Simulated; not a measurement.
**Au$_{2}$S: strain energy, fitted**

Au$_{2}$S, Pn-3m, a = 5.237 Å. The structure is a COD entry; whether it is the stable form wasn't checked. The program: PBEsol, PAW, 420 eV, Γ-centred 6×6×6 mesh on 6 atoms, Gaussian smearing 0.02 eV; no spin polarisation. Series: biaxial strain in the a-b plane, c and atoms relaxed; x is the strain in per cent. y is the free energy over the unstrained cell, V0 = 23.936 Å³/atom.

| x (%) | y (meV/atom) |
| --- | --- |
| -3.0 | ? |
| -2.0 | 0.85 |
| -1.0 | 0.23 |
| 0.0 | 0.00 |
| 1.0 | 0.26 |
| 2.0 | 1.10 |
| 3.0 | 2.62 |

Q: Fit y = c2 x² + c3 x³ to the other rows, turn c2 into a modulus, and predict the missing energy.

A: Least squares on the rows shown. y = 0.2439 x² + 0.01571 x³. In eV per unit strain² c2 is 2.439; M is the biaxial modulus (E = M V0 ε²): 2.439 × 160.2 / (23.936) = 16.3 GPa. Energies this small carry numerical noise of a few hundredths of a meV. At x = -3.0 the fit asked for gives 1.77 meV/atom. The run gave 1.80 meV/atom, so the fit is 0.03 meV/atom too low, a small miss on the scale of the series.

Spin–orbit coupling is left out, which can shift energies with elements as heavy as these.

Cost: 14 of the runs behind this (inputs of 6 atoms) took 6.2 to 86 s of wall time each (median 49 s), on one thread of Arm Neoverse V1 or Arm Neoverse V2. For example: PBEsol single point, 6.2 s; PBEsol cell relaxation (6 runs), 65 to 86 s each. Each time covers all that its run computed. The hosts were shared with other jobs. The program was a development build.
